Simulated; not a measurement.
The cell is the one relaxed in the Materials Project (mp-6914), not relaxed further here; entries there can be hypothetical.

Input and log of a run on CaGa: DFT, r2SCAN, all-electron LAPW, scalar-relativistic.

Command: `dft run input.yaml --threads 1 --pin off --max-ram 4096MiB --backend cpu --events-out ev --progress --plain --runs-dir out` The run took 2.4 min on 1 thread of Intel(R) Xeon(R) Platinum 8375C CPU @ 2.90GHz (Ice Lake), with other jobs on the host.

```yaml
crystal:
  lattice:
    - [2.1247504, -5.6663137718, 0.0]
    - [2.1247504, 5.6663137718, 0.0]
    - [0.0, 0.0, 4.32819242]
  atoms:
    - { symbol: Ca, position: [0.35566138, 0.64433862, 0.75] }
    - { symbol: Ca, position: [0.64433862, 0.35566138, 0.25] }
    - { symbol: Ga, position: [0.06499498, 0.93500502, 0.75] }
    - { symbol: Ga, position: [0.93500502, 0.06499498, 0.25] }
kpoints:
  mp_grid: { grid: [9, 9, 9] }
  band_path:
    path:
      - [0.0, 0.0, 0.0]
      - [-0.5, 0.5, 0.0]
      - [-0.2851523698, 0.7148476302, 0.0]
      - [0.2851523698, 0.2851523698, 0.0]
      - [0.0, 0.0, 0.0]
      - [0.0, 0.0, 0.5]
      - [0.2851523698, 0.2851523698, 0.5]
      - [-0.2851523698, 0.7148476302, 0.5]
      - [-0.5, 0.5, 0.5]
    npoints: 14
scf:
  occupations: { method: fermi_dirac, width: 0.05 }
hamiltonian:
  xc: r2scan
  pseudopotentials: { kind: all_electron, lapw: { basis_error: 0.001 } }
output:
  forces: true
  stress: true
  eigenvalues: true
  populations: true
  dos: { projected: true, de: 0.2, e_range: [-14, 8] }
```

What the program printed:

```
Ca: projections on atomic orbitals take those of the free atom 1s2 2s2 2p6 3s2 3p6 4s2, of charge +0.00 (hamiltonian.pseudopotentials.projection_atoms)
Ga: projections on atomic orbitals take those of the free atom 1s2 2s2 2p6 3s2 3p6 3d10 4s2 4p1, of charge +0.00 (hamiltonian.pseudopotentials.projection_atoms)
LAPW: plane waves up to 8.468 Å⁻¹, error target 1.0e-3 eV per atom; small_component_spin mean_spin; Ca in spheres of 1.309 Å, 16 of its electrons in bands, Dirac shells []; Ga in spheres of 1.309 Å, 21 of its electrons in bands, Dirac shells []
Engine: dft
Pseudopotentials: kind: all_electron
Pseudopotential: Ca, LAPW, valence charge 16, Koelling and Harmon's equation, gaussian nucleus
Pseudopotential: Ga, LAPW, valence charge 21, Koelling and Harmon's equation, gaussian nucleus
Functional definition: r2SCAN
  parameter k0 = 0.174
  parameter k1 = 0.065
  parameter a1 = 4.9479
  exchange = r2scan_x(k0 = k0, k1 = k1, a1 = a1)
  correlation = r2scan_c
Crystal: 4 atoms, lattice volume = 104.219 Å³
Basis set: ecut = 273.19246845550333 eV, 1045 PW (Γ), FFT grids on a1+a2, a2, a3, exchange–correlation at level 3
Bands: 45, of which v1, the nominal top of the filled ones, is band 37 counted from 1 (36 counted from 0)
Symmetry: 8 space group operations
Space group: Cmcm (ITA 63), of the structure as read, at distance tolerance 4.7e-5 Å
k-points: 125 of 729
Non-local potential: Ca, projectors of the file, none
Non-local potential: Ga, projectors of the file, none
Initial density: superposition of atomic densities (chi_scale 0.1, normalization cell, long waves kept (reshape's long-wave potential 0.03 eV rms))
Initial wavefunctions: plane waves of lowest kinetic energy (no species holds an atomic orbital)
Functional: x = r2scan, c = r2scan; τ floored in thin density (d = 2e-4 eV/Å³)
iter 1 solved again at ethr=1.16e-3 eV; its pass at ethr=1.00e-1 eV (dr2=8.55e-1 eV) is discarded
SCF iter   1: F=—  HF=-142859.158597 eV  |F-HF|=—  |Δ(HF+E_count)|=         —  Δρ=1.51e-2  dr2=8.55e-1  dr2_τ=7.97e-3  ethr=1.16e-3  ⟨swp⟩=2.0  Hψ=34757  notcnv=0
preconditioner: auto → Kerker (q_TF=auto, 2.577 Å⁻¹)  [metal: Δε(μ)=0.007 eV  Ē_g=17.523 eV  σ=0.050 eV  W_gap=0.04  n_scr=26 (ndim 8)  ℏωp=23.6 eV  f_vac=0.000  D(μ)=2.66/eV (n_scr^D=20)]
SCF iter   2: F=—  HF=-142859.332863 eV  |F-HF|=—  |Δ(HF+E_count)|=   1.74e-1  Δρ=1.26e-2  dr2=6.90e-1  dr2_τ=1.14e-1  ethr=1.16e-3  ⟨swp⟩=2.0  Hψ=17875  notcnv=0
SCF iter   3: F=—  HF=-142859.370856 eV  |F-HF|=—  |Δ(HF+E_count)|=   3.80e-2  Δρ=6.86e-3  dr2=2.13e-1  dr2_τ=4.87e-1  ethr=9.33e-4  ⟨swp⟩=2.7  Hψ=17245  notcnv=0
iter 4 solved again at ethr=1.13e-5 eV; its pass at ethr=2.88e-4 eV (dr2=8.36e-3 eV) is discarded
SCF iter   4: F=—  HF=-142859.302517 eV  |F-HF|=—  |Δ(HF+E_count)|=   6.83e-2  Δρ=2.13e-3  dr2=8.36e-3  dr2_τ=4.08e-2  ethr=1.13e-5  ⟨swp⟩=2.0  Hψ=29952  notcnv=0
SCF iter   5: F=—  HF=-142859.318044 eV  |F-HF|=—  |Δ(HF+E_count)|=         —  Δρ=1.03e-3  dr2=2.42e-3  dr2_τ=1.58e-2  ethr=1.13e-5  ⟨swp⟩=3.0  Hψ=18540  notcnv=0
the basis was enlarged: its passes take 1.1 MiB over the memory plan, 1 of 1 planned eigensolver slots
SCF iter   6: F=—  HF=-142859.317969 eV  |F-HF|=—  |Δ(HF+E_count)|=   7.42e-5  Δρ=5.84e-4  dr2=6.82e-4  dr2_τ=1.03e-4  ethr=3.28e-6  ⟨swp⟩=3.0  Hψ=17526  notcnv=0
SCF iter   7: F=—  HF=-142859.318548 eV  |F-HF|=—  |Δ(HF+E_count)|=   5.79e-4  Δρ=2.45e-4  dr2=1.67e-4  dr2_τ=1.94e-4  ethr=9.22e-7  ⟨swp⟩=3.0  Hψ=17613  notcnv=0
SCF iter   8: F=—  HF=-142859.318696 eV  |F-HF|=—  |Δ(HF+E_count)|=   1.48e-4  Δρ=8.44e-5  dr2=1.76e-5  dr2_τ=1.03e-5  ethr=2.26e-7  ⟨swp⟩=3.0  Hψ=17725  notcnv=0
SCF iter   9: F=—  HF=-142859.318705 eV  |F-HF|=—  |Δ(HF+E_count)|=   8.82e-6  Δρ=1.86e-5  dr2=8.78e-7  dr2_τ=4.58e-8  ethr=2.37e-8  ⟨swp⟩=3.0  Hψ=17610  notcnv=0
SCF iter  10: F=-142859.318705 eV  HF=-142859.318705 eV  |F-HF|=1.35e-8  |Δ(HF+E_count)|=   5.54e-8  Δρ=7.64e-6  dr2=9.36e-8  dr2_τ=2.54e-8  ethr=1.19e-9  ⟨swp⟩=3.0  Hψ=17608  notcnv=0
SCF 1 converged in 10 iterations: F = -142859.318705 eV  dr2 = 9.36e-8
the search or the solves at the SCF's close seem to have found levels that the self-consistency loop had missed (the run counts 1). By its estimate they hold under 1e-12 electrons; where the run keeps them, the occupations were computed again with them
NSCF: frozen V_eff on 113 k-points
SCF converged after 10 iterations
Free energy (F): -142859.318705 eV
Harris-Foulkes:  -142859.318705 eV  (|F-HF|=1.35e-8)
Internal energy: -142859.300639 eV  (E = F + TS)
E sigma→0 (E₀):  -142859.309672 eV
Entropy (-TS):   -0.018066 eV (-4.516 meV/atom)
Fermi energy:    8.303860 eV
--- Per-component energies (eV) ---
  E_band       = -5903.386293
  E_kinetic    = 145223.191987
  E_xc         = -6119.719238
  E_electrostatic = -281962.773388  (all electrons and nuclei)
  E_smearing   = -0.018066  (= −TS)
  E_closure    = 0.000000  (closes the sum)
  Σ components = -142859.318705   (vs F -142859.318705, Δ=0.00e0)
  Basis errors (estimates in eV, not in F): energy 4.8e-4 per atom: plane waves 4.4e-4 (3.4e-4 summed), levels above the bands 3.1e-41, relativity 6.8e-8, radial functions 4.5e-5, core shells 1.1e-6; eigenvalues (radial functions only) 4.5e-5; not estimated: angular momenta, meshes, grids; target (lapw.basis_error) 1.0e-3; muffin-tin radii Ca 1.309 Å, Ga 1.309 Å
--- Forces (eV/Å), atoms counted from 1 ---
  atom   1  Ca     0.00000000     0.00164482     0.00000000
  atom   2  Ca     0.00000000    -0.00164482     0.00000000
  atom   3  Ga     0.00000000    -0.04114166     0.00000000
  atom   4  Ga     0.00000000     0.04114166     0.00000000
  max |Σ_I F_I| component: 0.00e0 eV/Å
--- Stress (GPa, compression-positive) ---
       -0.253131       0.000000       0.000000
        0.000000       0.183327       0.000000
        0.000000       0.000000      -0.061478
  P = ⅓ Tr σ = -0.0438 GPa (-0.438 kbar)
--- Band table (eV; the first three rows and the last of 125) ---
  k-point 0: bands = ["-324.4949", "-324.4949", "-324.4943", "-324.4943", "-324.4941", "-324.4941", "-139.4187", "-139.4178", "-88.4647", "-88.4637", "-88.4235", "-88.4221", "-88.4200", "-88.4133", "-34.6164", "-34.6005", "-14.7875", "-14.7518", "-14.7454", "-14.7206", "-14.6847", "-14.6782", "-6.5016", "-6.4677", "-6.4343", "-6.4210", "-6.3719", "-6.3099", "-6.2736", "-6.2613", "-6.2248", "-6.1587", "-0.2631", "4.2854", "6.8557", "7.9407", "8.4362", "8.9494", "10.4322", "11.1483", "11.2943", "12.1907", "12.5165", "12.5579", "12.6418"]
  k-point 1: bands = ["-324.4949", "-324.4949", "-324.4943", "-324.4943", "-324.4941", "-324.4941", "-139.4187", "-139.4178", "-88.4646", "-88.4637", "-88.4236", "-88.4224", "-88.4195", "-88.4134", "-34.6157", "-34.6008", "-14.7840", "-14.7506", "-14.7478", "-14.7213", "-14.6903", "-14.6808", "-6.5101", "-6.4675", "-6.4334", "-6.4046", "-6.3759", "-6.3075", "-6.2699", "-6.2606", "-6.2434", "-6.1490", "-0.1569", "4.2410", "6.9404", "7.1605", "8.4623", "9.6552", "10.3247", "10.8436", "11.1688", "12.2417", "12.3234", "12.6376", "12.7407"]
  k-point 2: bands = ["-324.4949", "-324.4949", "-324.4943", "-324.4943", "-324.4941", "-324.4941", "-139.4186", "-139.4179", "-88.4645", "-88.4638", "-88.4236", "-88.4229", "-88.4186", "-88.4138", "-34.6140", "-34.6018", "-14.7742", "-14.7532", "-14.7472", "-14.7233", "-14.7049", "-14.6884", "-6.5200", "-6.4688", "-6.4305", "-6.3860", "-6.3754", "-6.3006", "-6.2782", "-6.2599", "-6.2559", "-6.1390", "0.1597", "3.9316", "6.4594", "7.1790", "8.5446", "9.8348", "10.0188", "10.2734", "11.2543", "12.0137", "12.3982", "12.7794", "12.8515"]
  k-point 124: bands = ["-324.4949", "-324.4949", "-324.4943", "-324.4943", "-324.4941", "-324.4941", "-139.4183", "-139.4182", "-88.4643", "-88.4641", "-88.4237", "-88.4236", "-88.4163", "-88.4153", "-34.6077", "-34.6065", "-14.7967", "-14.7929", "-14.7382", "-14.7297", "-14.6850", "-14.6820", "-6.5064", "-6.4895", "-6.4198", "-6.4107", "-6.3423", "-6.3307", "-6.2791", "-6.2689", "-6.1919", "-6.1610", "1.6349", "2.4574", "5.5535", "6.3192", "9.2612", "9.6293", "10.2219", "10.6600", "11.6488", "11.9604", "11.9966", "12.1897", "12.7692"]
--- Löwdin populations: 4 sites ---
  site symbol       q [e]
     0     Ca     18.4229
     1     Ca     18.4229
     2     Ga     32.3438
     3     Ga     32.3438
  spilling = 0.004574 (of n_electrons = 102.000000)
```
